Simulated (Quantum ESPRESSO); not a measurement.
BaH2:

```
Ba H
1.0
     4.46203    0.00000    0.00000
    -2.23101    3.86423    0.00000
     0.00000    0.00000    6.05529
Ba H
2 4
Direct
  0.33333 0.66667 0.25000
  0.66667 0.33333 0.75000
  0.00000 0.00000 0.00000
  0.00000 0.00000 0.50000
  0.66667 0.33333 0.25000
  0.33333 0.66667 0.75000
```

The cell comes from a database or a generator and needn't be the stable form of this composition.

Base run:

- Program: Quantum ESPRESSO 7.5
- Functional: WC
- Potentials or basis: GBRV 1.5 PBE
- Cutoff: 612 eV
- Density cutoff: 4898 eV
- k mesh: 6 × 6 × 4, shifted
- Occupations: fermi-dirac, width 0.05 eV
- Spin: no spin polarisation

Its results: pressure -2.2 GPa; electronic dielectric tensor (diagonal) 5.40, 5.40, 4.77.

Task: After a change of settings the same cell gave: pressure 1.5 GPa; electronic dielectric tensor (diagonal) 4.83, 4.83, 4.31. Which change was it?
A. functional from WC to LDA; potentials or basis from GBRV 1.5 PBE to GBRV 1.5 LDA
B. functional from WC to PBEsol; potentials or basis from GBRV 1.5 PBE to GBRV 1.5 PBEsol
C. functional from WC to AM05
D. functional from WC to BLYP

Result: D.

BLYP binds less tightly than WC, so the same cell stands under more pressure.

Caveats: the potentials were made for another functional, which shifts forces and pressure.

Time and hardware: 5 timed runs behind this (inputs of 6 atoms) needed 4.3 to 4.7 min of wall time each (median 4.4 min), on one thread of Arm Neoverse V1. The hosts were shared with other jobs, which can slow a run.
